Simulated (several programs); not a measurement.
## CaMg2Bi2 (P-3m1) from semi-empirical methods to plane-wave DFT

Measured values to be reproduced:
- volume: 29.79 Å³ an atom (from the lattice constants; a; 300 K; “Thermoelectric transport properties of CaMg2Bi2, EuMg2Bi2, and YbMg2Bi2”; 2012; arxiv:1201.2561)

CaMg2Bi2 (P-3m1) from a database structure, relaxed with r2SCAN in the unnamed code, was computed with several methods. Space group P-3m1 (No. 164), trigonal; a = 4.752 Å, c = 7.700 Å in the conventional setting, 30.12 Å³ an atom. Ca is surrounded by 6 Bi at 3.32 Å; Mg is surrounded by 4 Bi at 2.92–2.97 Å; Bi is surrounded by 4 Mg at 2.92–2.97 Å and 3 Ca at 3.32 Å. The values are computed, spin-unpolarised.

```xyz
5
Lattice="4.7522 0.0000 0.0000 -2.3761 4.1156 0.0000 0.0000 0.0000 7.6999" Properties=species:S:1:pos:R:3 pbc="T T T"
Ca    0.0000    0.0000    0.0000
Mg    2.3761    1.3719    2.8622
Mg    0.0000    2.7437    4.8377
Bi    0.0000    2.7437    1.8637
Bi    2.3761    1.3719    5.8361
```

Gaps and times are for a single point on this cell; volume and bulk modulus come from each method's own relaxation or energy curve at fixed shape, which is too stiff where a cell has free coordinates or axes. Times are rough, from shared hosts (AMD EPYC 7R13 Processor; Arm Neoverse V1; Arm Neoverse V2), and each method has its own mesh and cell size. A dagger marks a closed or tiny gap in a crystal that DFT finds insulating: a failure of the method or a wrong SCF state. A double dagger marks a value from a curve with shape and coordinates held. PM7 (MOPAC): levels, charges or heat of formation failed a check of plausibility, so no values are given. PM7 (MOPAC), GFN1-xTB (tblite), GFN2-xTB (tblite) treat a cluster of cells at its zone centre, which samples few k points: where these miss a band edge, the gap comes out too large for that reason alone. Gaps from k meshes are read at a limited set of points (mesh, symmetry points, PBE's band edges), so each method's own least gap may be somewhat smaller. xTB and the PM methods were fitted mostly to molecules, and can miss a solid's gap by electronvolts. Minimal bases can be far off for gaps. Times of the plane-wave rungs are withheld (a dash), since they come from other jobs, hosts and meshes; the meshes of hybrids and Hartree-Fock don't converge their gaps to the digits shown. GLLB-SC's gap includes the derivative discontinuity. d marks a direct gap, i an indirect one (no mark: not told apart), a dash a value that wasn't computed or didn't pass its checks.

| method | kind | gap (eV) | own volume (Å³/atom) | bulk modulus (GPa) | atoms computed | processor time |
| --- | --- | --- | --- | --- | --- | --- |
| PBEsol | semilocal | – | 29.50 | – | 5 | – |
| GFN1-xTB (tblite) | tight binding | 0.06† | – | – | cluster | – |
| light PBE (260 eV, its own mesh) | light plane-wave | 0.45 d | – | – | 5 | 2.2 s |
| GFN2-xTB (tblite) | tight binding | 0.00† | 31.83‡ | 26‡ | cluster | – |
| LDA | semilocal | 0.43 d | 28.38 | – | 5 | – |
| PBE | semilocal | 0.52 d | 30.73 | 37‡ | 5 | – |
| PBE/SZV (CP2K) | small basis | 0.03 i | – | – | 5 | – |
| r2SCAN | semilocal | 1.10 i | 30.12 | 40‡ | 5 | – |
| PBE/DZVP (CP2K) | small basis | 0.47 d | – | – | 5 | – |
| PBE+SOC | semilocal | 0.02 | – | – | 5 | – |
| PM7 (MOPAC) | semi-empirical | – | – | – | cluster | – |
| GLLB-SC (GPAW) | model potential | 1.40 | – | – | 5 | – |
| LC-ωPBE | hybrid | 4.84 d | – | – | 5 | – |
| HSE06 | hybrid | 1.07 d | – | – | 5 | – |
| PBE0 | hybrid | 1.62 d | – | – | 5 | – |

Against HSE06 (1.07 eV) and with closed or daggered gaps left aside, the nearest gap at the points sampled is that of r2SCAN (+0.03 eV) and the farthest that of LC-ωPBE (+3.76 eV). HSE06 is only a yardstick of convenience, and nearness to it can be luck.

Volumes against r2SCAN's: PBEsol -2.1 %, LDA -5.8 %, PBE +2.0 %.

Runs without a result: PM6 (MOPAC) (single point).

Comparison with experiment:
- Volume, measured 29.79 Å³ an atom: PBEsol -1.0 %, LDA -4.7 %, PBE +3.2 %, r2SCAN +1.1 %.
The calculations are for a static lattice; samples hold vibrations, temperature and, in optical gaps, excitons. A measured value is shown where most reports agree with it, and only for the quantities listed.

Only the rows marked +SOC include spin-orbit coupling.
